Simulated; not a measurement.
The system is ZnNi.

```xyz
2
Lattice="2.9083 0.0000 0.0000 0.0000 2.9083 0.0000 0.0000 0.0000 2.9083" Properties=species:S:1:pos:R:3 pbc="T T T"
Zn    1.4542    1.4542    1.4542
Ni    0.0000    0.0000    0.0000
```

Base run:

| Property | Result |
| --- | --- |
| Program | unnamed code |
| Functional | PBE |
| Potentials or basis | built-in PAW |
| Cutoff | 420 eV (not typed: the program's choice for these potentials) |
| k mesh | 8 × 8 × 8 |
| Occupations | fermi-dirac, width 0.05 eV |
| Spin | collinear spin, ferromagnetic start |
| Starting moments | [0.0, 0.8] μB |
| Fixed moment | 0.8 μB |

Its results: pressure 0.1 GPa; site moments Zn +0.04; Ni +0.68 μB.

Question: After a change of settings the same cell gave: pressure 5.3 GPa; site moments Zn +0.13; Ni +1.13 μB. Which change was it?
A. fixed moment from 0.8 μB to 0.2 μB; moments at the start from [0.0, 0.8] to [0.0, 0.2]
B. fixed moment from 0.8 μB to 1.2 μB; moments at the start from [0.0, 0.8] to [0.0, 1.2]
C. fixed moment from 0.8 μB to 2 μB; moments at the start from [0.0, 0.8] to [0.0, 2.0]
D. fixed moment from 0.8 μB to 1.5 μB; moments at the start from [0.0, 0.8] to [0.0, 1.5]

Answer: D.

Caveats: the total moment is fixed, so each spin has its own Fermi level; the thresholds are loose for stress.

Time and hardware: 7 timed runs behind this (PBE single point; inputs of 2 atoms) needed 1.3 to 1.9 s of wall time each (median 1.6 s), on 2 threads of Arm Neoverse V2. Launch command: `dft run input.yaml --threads 2 --pin off --max-ram 5632MiB --backend cpu --events-out ev --progress --plain --runs-dir out`. The hosts were shared, and the program was a development build.
